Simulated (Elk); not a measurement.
TiS2: Fourier components of the all-electron density

```xyz
3
Lattice="2.9666 -1.7134 0.0000 2.9666 1.7134 0.0000 -1.9085 0.0000 8.5105" Properties=species:S:1:pos:R:3 pbc="T T T"
Ti    0.0000    0.0000    0.0000
S     1.9772    0.0000    1.4023
S     2.0475    0.0000    7.1082
```

Atoms are numbered in the order listed.

Structure from Materials Project entry mp-558110 (possibly hypothetical), not relaxed further.

The calculation used DFT, PBE, all-electron APW+lo, Dirac cores, scalar-relativistic bands (Elk 11.2.3 with local patches).

Numerical set-up: a Γ-centred 11×11×4 k mesh, Fermi–Dirac smearing of 0.0272 eV, R·Kmax = 8 on the mean sphere radius, lmax = 10, no spin polarisation; Elk's stock basis has no local orbital for empty d or f shells, so empty levels can lie too high; no run of a second program bears this one out, and levels, gaps and moments can depend on Elk's basis and start.

|F| is in electrons for the cell listed above (3 atoms), for atoms at rest (no thermal factor, no anomalous dispersion); h k l refer to that cell's reciprocal vectors, one member of each set of equal d and |F|.

(1) List the first reflections with d and |F|.

(2) What is F(000)?

Results:

(1) 
```csv
h k l,count,d (Å),sin θ/λ (1/Å),F modulus (e)
0 0 1,2,8.5105,0.059,36.68
0 0 2,2,4.2552,0.118,5.75
1 0 0,4,2.9489,0.170,1.40
1 1 -1,2,2.9440,0.170,1.99
1 1 0,2,2.8947,0.173,20.16
0 1 -1,4,2.8877,0.173,21.04
0 0 3,2,2.8368,0.176,7.11
0 1 1,4,2.6950,0.186,5.77
1 1 -2,2,2.6818,0.186,5.46
1 1 1,2,2.5742,0.194,37.07
1 0 -2,4,2.5611,0.195,37.30
1 0 2,4,2.3064,0.217,10.64
```

(2) The number of electrons in the cell, 54.

The Elk run behind this (3 atoms in its input) took 12 min of wall time on one thread (processor not recorded).
